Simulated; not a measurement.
# Relaxing Rb$_{2}$Te

Theory: DFT PBE, scalar-relativistic, plane waves, PAW. Settings: 420 eV cutoff, 6×6×6 k-mesh, Gaussian smearing of 0.02 eV, no spin polarisation.

What was changed: relaxed at 2 GPa.

Command:

```bash
dft run input.yaml --threads 1 --pin off --max-ram 1331MiB --backend cpu --events-out ev --progress --plain --runs-dir out
```

Input:

```yaml
crystal:
  lattice:
    - [0.0, 4.2733740708, 4.2733740708]
    - [4.2733740708, 0.0, 4.2733740708]
    - [4.2733740708, 4.2733740708, 0.0]
  atoms:
    - { symbol: Rb, position: [0.25, 0.25, 0.25] }
    - { symbol: Rb, position: [0.75, 0.75, 0.75] }
    - { symbol: Te, position: [0.0, 0.0, 0.0] }
basis:
  ecutwfc: 420
kpoints:
  mp_grid: { grid: [6, 6, 6] }
hamiltonian:
  xc: pbe
scf:
  occupations: { method: gaussian, width: 0.02 }
output:
  forces: true
  stress: true
  eigenvalues: true
relax:
  adjacent_minimum: "off"
  f_tol: 0.008
  max_steps: 50
  cell: { stress_tol: 0.08, p_target: 2.0 }
```

F is the free energy. Steps run on the plane waves of an earlier cell, but the last one, and at times one on the way, on a freshly chosen basis, so a repeated geometry can differ a little in energy. The relaxation lowers the enthalpy F + PV at the target pressure, so F itself can rise.

Steps:

```tsv
step	F − F(1) (eV)	largest force component (eV/Å)	V (Å³/atom)	P (GPa)
1	0.0000	0.000	52.026	0.23
2	0.0356	0.000	49.003	1.08
3	0.1226	0.000	46.104	2.19
4	0.1041	0.000	46.579	1.98
5	0.1045	0.000	46.579	1.98
```

Relaxed structure:

```yaml
crystal:
  lattice:
    - [0.00000, 4.11869, 4.11869]
    - [4.11869, 0.00000, 4.11869]
    - [4.11869, 4.11869, 0.00000]
  atoms:
    - { symbol: Rb, position: [0.25000, 0.25000, 0.25000] }
    - { symbol: Rb, position: [0.75000, 0.75000, 0.75000] }
    - { symbol: Te, position: [0.00000, 0.00000, 0.00000] }
```

Symmetry: Fm-3m, No. 225, cubic system. Conventional cell: a = 8.237 Å, b = 8.237 Å, c = 8.237 Å, α = 90.00°, β = 90.00°, γ = 90.00°. Around Rb (site symmetry -43m) lie 4 Te at 3.57 Å. Te (site symmetry m-3m) has 8 Rb at 3.57 Å as nearest neighbours.

The run converged. The run took about 18 core-seconds.